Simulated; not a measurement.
# EuS (Fm-3m): from the listed cell to zero pressure

Aim: the volume at which the pressure of EuS (Fm-3m) vanishes.

The COD entry's cell or inner coordinates are ideal or old and differ from later refinements, so a difference from it is no clean test against experiment.

Computed with an electronic-structure code (DFT PBE, scalar-relativistic, plane waves, PAW, unless a step's input says otherwise).

### Step 1. The structure to begin with

The structure is cubic, space group Fm-3m (No. 225). Conventional cell: a = 5.957 Å, b = 5.957 Å, c = 5.957 Å, α = 90.00°, β = 90.00°, γ = 90.00°. Around Eu (site symmetry m-3m) lie 6 S at 2.98 Å. S (site symmetry m-3m) has 6 Eu at 2.98 Å as nearest neighbours.

Coordinates:

```cif
data_structure
_symmetry_space_group_name_H-M 'Fm-3m'
_symmetry_Int_Tables_number 225
_cell_length_a 5.9570
_cell_length_b 5.9570
_cell_length_c 5.9570
_cell_angle_alpha 90.000
_cell_angle_beta 90.000
_cell_angle_gamma 90.000
_cell_volume 211.39
loop_
_atom_site_label
_atom_site_type_symbol
_atom_site_symmetry_multiplicity
_atom_site_Wyckoff_symbol
_atom_site_fract_x
_atom_site_fract_y
_atom_site_fract_z
_atom_site_occupancy
Eu1 Eu 4 a 0.00000 0.00000 0.00000 1
S1 S 4 b 0.50000 0.00000 0.00000 1
```

Starting moments: Eu 7.00 μB.

### Step 2. First run, at the start cell

Contents of input.yaml:

```yaml
crystal:
  lattice:
    - [0.0, 2.9785, 2.9785]
    - [2.9785, 0.0, 2.9785]
    - [2.9785, 2.9785, 0.0]
  atoms:
    - { symbol: Eu, position: [0.0, 0.0, 0.0], spin: 7.0 }
    - { symbol: S, position: [0.5, 0.5, 0.5] }
basis:
  ecutwfc: 420
  ecutrho_ratio: 4
kpoints:
  mp_grid: { grid: [10, 10, 10] }
hamiltonian:
  xc: pbe
scf:
  occupations: { method: gaussian, width: 0.05 }
output:
  forces: true
  stress: true
  eigenvalues: true
  populations: true
magnetization:
  spin_polarized: true
```

Run with:

```console
$ dft run input.yaml --threads 2 --pin off --max-ram 5120MiB --backend cpu --events-out ev --progress --plain --runs-dir out
```

Further steps of the session: Next volume, run 2; Next volume, run 3.

What does the calculation give? Wanted: volume; pressure; conventional cell; gap on the mesh; moments in the spheres.

As calculated:

| quantity | value |
| --- | --- |
| volume | 25.031 Å³/atom |
| pressure | 0.03 GPa |
| conventional cell | a = 5.850 Å, b = 5.850 Å, c = 5.850 Å, α = 90.00°, β = 90.00°, γ = 90.00° |
| gap on the mesh | none (metal) |
| moments in the spheres | Eu 6.73; S -0.06 μB |

What this shows: The volume went from 26.42 to 25.03 Å³/atom (-5.3 %), where 0.03 GPa is left. Only the order of the starting moments is followed; others weren't tried in this session. No U or exact exchange acts on the open f shell of Eu, so the metal holds for this level alone. Spin–orbit coupling is left out, though the cell holds Eu; it splits the 4f levels. The compound has a measured gap of 1.72 eV (direct; 300 K; powder; “Crystal-field mediated electronic transitions of EuS up to 35 GPa”, 2022, pmc:8786971); a metallic result here is the functional's error, not the solid's nature.

**Sources of the measured values.**

From “Crystal-field mediated electronic transitions of EuS up to 35 GPa”, 2022, pmc:8786971, for a powder of EuS at 300 K: band gap 1.72 eV (direct).

Run times: 3 timed runs behind this (PBE single point; inputs of 2 atoms) needed 19 s of wall time each, on 2 threads of AMD EPYC (Zen 3). The hosts were shared, so the times are rough. The program was a development build.
